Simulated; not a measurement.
Crystal: LaSi3Ir.

```
Ir La Si
1.0
    -2.13900    2.13900    4.91500
     2.13900   -2.13900    4.91500
     2.13900    2.13900   -4.91500
Ir La Si
1 1 3
Cartesian
  0.0000 0.0000 6.4416
  0.0000 0.0000 0.0000
  0.0000 0.0000 4.0421
  2.1390 0.0000 2.5705
  0.0000 2.1390 2.5705
```

| Quantity | Value |
| --- | --- |
| Program | unnamed code |
| Task | relaxation of cell and atoms |
| Functional | RPBE |
| Dispersion | D3(BJ) |
| Potentials or basis | built-in PAW |
| Cutoff | 420 eV (not typed: the program's choice for these potentials) |
| k mesh | 9 × 9 × 9 |
| Occupations | fermi-dirac, width 0.05 eV |
| Spin | no spin polarisation |

At the start: volume 17.99 Å³/atom.

Question: How do energy, volume and symmetry change on relaxing?

Answer: It ends after 7 steps and the volume is 15.01 Å³/atom (-16.6 %); space group I4mm (No. 107, to 0.05 Å).

The path:
```tsv
step	energy change (eV)	largest force (eV/Å)	volume (Å³)
1	0.0000	0.5097	89.95
2	-1.3502	0.7994	77.68
3	-1.3677	1.2787	73.96
4	-1.4371	0.1953	74.77
5	-1.4392	0.0233	75.13
6	-1.4393	0.0010	75.06
7	-1.4361	0.0010	75.06
```

Final structure:
```cif
data_structure
_symmetry_space_group_name_H-M 'P 1'
_symmetry_Int_Tables_number 1
_cell_length_a 5.4684
_cell_length_b 5.4684
_cell_length_c 5.4684
_cell_angle_alpha 137.028
_cell_angle_beta 137.028
_cell_angle_gamma 62.395
_cell_volume 75.06
loop_
_atom_site_label
_atom_site_type_symbol
_atom_site_fract_x
_atom_site_fract_y
_atom_site_fract_z
_atom_site_occupancy
Ir1 Ir 0.64715 0.64715 0.00000 1
La1 La 0.00418 0.00418 0.00000 1
Si1 Si 0.40440 0.40440 0.00000 1
Si2 Si 0.26689 0.76689 0.50000 1
Si3 Si 0.76689 0.26689 0.50000 1
```

Caveat: the volume moved by over 15 %; the plane-wave basis is chosen anew once the cell has moved, so the energies of steps on either side of that aren't comparable; the volume moved by -17 % from the deposited cell, more than functionals usually miss; the PAW data sets come from PBE, with cores solved anew for the run's functional, which leaves a small shift of forces and pressure.

The RPBE+D3(BJ) cell relaxation behind this (5 atoms in its input) took 44 s (wall time) on 2 threads of Intel Xeon 6975P-C (Granite Rapids), with a peak memory of 0.53 GiB. Command: `dft run input.yaml --threads 2 --pin off --max-ram 5632MiB --backend cpu --events-out ev --progress --plain --runs-dir out`. The host was shared, and the program was a development build.
